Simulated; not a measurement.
All numbers below come from DFT PBEsol, scalar-relativistic, plane waves, PAW.

Plane waves to 420 eV, a k mesh through Γ of 8×8×8 on the computed 3-atom cell and Gaussian smearing (0.02 eV); no spin polarisation.

```yaml
crystal:
  lattice:
    - [-0.02173, 3.20502, 3.23432]
    - [3.23846, 0.04921, 3.16338]
    - [3.34725, 3.24287, -0.05958]
  atoms:
    - { symbol: Na, position: [0.19967, 0.25340, 0.25525] }
    - { symbol: Na, position: [0.76910, 0.71374, 0.72576] }
    - { symbol: S, position: [0.03123, 0.03287, 0.01899] }
```

Q: Is this geometry at equilibrium? Which atom feels the largest force?

A: It isn't. Atom 3 (S) feels (-1.56, -0.75, -1.33) eV/Å, 2.181 eV/Å in size.

Q: Give all forces and the stress.

A:
```csv
atom,Fx,Fy,Fz
Na1,0.912,1.112,1.065
Na2,0.649,-0.362,0.260
S3,-1.561,-0.750,-1.325
```
Stress (GPa, compression positive):
```
3.19 1.67 3.78
1.67 4.26 0.89
3.78 0.89 2.90
```

Cost: the PBEsol single point behind this (3 atoms in its input) took 12 s of wall time on one thread (processor not recorded). The program was a development build.
